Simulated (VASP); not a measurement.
Set up this calculation in VASP 6.6.1, as the native input.

| Item | Value |
| --- | --- |
| Task | band structure |
| Functional | r2SCAN |
| Potentials or basis | VASP PAW PBE potentials, release 64 (Tl_d, Cl) |
| Cutoff | 520 eV |
| k mesh | 5 × 5 × 5 |
| Occupations | fermi-dirac, width 0.05 eV |
| Spin | spin-orbit coupling, no magnetisation |
| Further INCAR settings | ALGO = Normal; EDIFF = 1e-06; NBANDS = 32 |

The structure of TlCl lies in POSCAR:

```
TlCl
1.0
    3.8340000000      0.0000000000      0.0000000000
    0.0000000000      3.8340000000      0.0000000000
    0.0000000000      0.0000000000      3.8340000000
Tl Cl
1 1
Direct
    0.0000000000      0.0000000000      0.0000000000
    0.5000000000      0.5000000000      0.5000000000
```

These files were run (other wordings do the same):

INCAR

```
SYSTEM = TlCl
PREC     = Accurate       ! precision mode
ENCUT    = 520            ! plane-wave cutoff, eV
EDIFF    = 1E-6           ! SCF threshold, eV
ISMEAR   = -1             ! smearing method
SIGMA    = 0.05           ! smearing width, eV
LREAL    = .FALSE.        ! projectors in reciprocal space
LASPH    = .TRUE.         ! aspherical terms in the spheres
NELM     = 60             ! most SCF steps
ALGO     = Normal         ! electronic algorithm
ISIF     = 2              ! what is computed and relaxed
LWAVE    = .FALSE.        ! write WAVECAR
LCHARG   = .FALSE.        ! write CHGCAR
MAGMOM   = 0 0 0 0 0 0    ! initial moments
LORBIT   = 11             ! projections on sites
LSORBIT  = .TRUE.         ! spin-orbit coupling
GGA_COMPAT= .FALSE.      
METAGGA  = R2SCAN         ! meta-GGA
LMIXTAU  = .TRUE.       
NBANDS   = 32             ! bands
```

KPOINTS

```
Automatic mesh
0
G
  5 5 5
  0 0 0
```

KPOINTS_OPT

```
path GXMGRX,MR
15
line-mode
reciprocal
 0.0000000000  0.0000000000  0.0000000000  G
 0.0000000000  0.5000000000  0.0000000000  X

 0.0000000000  0.5000000000  0.0000000000  X
 0.5000000000  0.5000000000  0.0000000000  M

 0.5000000000  0.5000000000  0.0000000000  M
 0.0000000000  0.0000000000  0.0000000000  G

 0.0000000000  0.0000000000  0.0000000000  G
 0.5000000000  0.5000000000  0.5000000000  R

 0.5000000000  0.5000000000  0.5000000000  R
 0.0000000000  0.5000000000  0.0000000000  X

 0.5000000000  0.5000000000  0.0000000000  M
 0.5000000000  0.5000000000  0.5000000000  R
```

Potentials or basis: VASP PAW PBE potentials, release 64 (Tl_d, Cl).

Launch:

```console
$ cat potpaw_PBE.64/Tl_d/POTCAR potpaw_PBE.64/Cl/POTCAR > POTCAR
$ mpirun -np 1 vasp_ncl > vasp.out
```

It gave:

- Pressure: -0.1 GPa
- Valence electrons inside the program's atomic spheres: Tl 11.09; Cl 5.14

Caveat: the PAW data sets were made with another functional, which shifts forces and pressure a little.

Wall time 8.5 min on 1 thread of Intel(R) Xeon(R) Platinum 8559C (Emerald Rapids) (shared host), peak memory 0.33 GiB.
